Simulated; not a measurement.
Crystal: EuS.

```
Eu S
1.0
     0.00000    2.97850    2.97850
     2.97850    0.00000    2.97850
     2.97850    2.97850    0.00000
Eu S
1 1
Direct
  0.00000 0.00000 0.00000
  0.50000 0.50000 0.50000
```

Base run:

| Item | Value |
| --- | --- |
| Program | unnamed code |
| Functional | PBE |
| Potentials or basis | built-in PAW |
| Cutoff | 420 eV (not typed: the program's choice for these potentials) |
| k mesh | 8 × 8 × 8 |
| Occupations | fermi-dirac, width 0.05 eV |
| Spin | collinear spin, ferromagnetic start |
| Starting moments | [7.0, 0.0] μB |
| Hubbard terms | Eu f U = 4 eV |

Its results: band gap on the k mesh 0.18 eV, indirect (least direct gap 0.47 eV); pressure 0.1 GPa; net moment 7.00 μB per cell; site moments Eu +6.85; S -0.06 μB.

Q: The run is repeated on the same cell with these changes: k mesh from 8 × 8 × 8 to 11 × 11 × 11; hubbard terms from Eu f U = 4 eV to none; hubbard projectors from ortho-atomic (the default) to none. What comes out?

A: Band gap on the k mesh none (metal or under the smearing width); pressure -2.5 GPa; net moment 6.99 μB per cell; site moments Eu +6.76; S -0.06 μB.

Several settings changed at once, so the effect can't be laid on one alone.

Caveats: spin-orbit coupling is left out, which moves the levels of the heavy elements; a cell with one magnetic atom can't hold antiferromagnetic order, which such compounds often take; the magnetic or orbital state may not be the lowest (some runs); without U or exact exchange the f levels are misplaced, which can close gaps and shift moments and volumes (some runs).

Wall time of the runs with 2 atoms in the input: PBE single point, 5.3 s; PBE+U band structure, 7.7 s. They ran on 2 threads of Arm Neoverse V2. Launch command: `dft run input.yaml --threads 2 --pin off --max-ram 5120MiB --backend cpu --events-out ev --progress --plain --runs-dir out`. The times give a sense of scale, and aren't a controlled comparison. The hosts were shared, so the times are rough. The program was a development build.
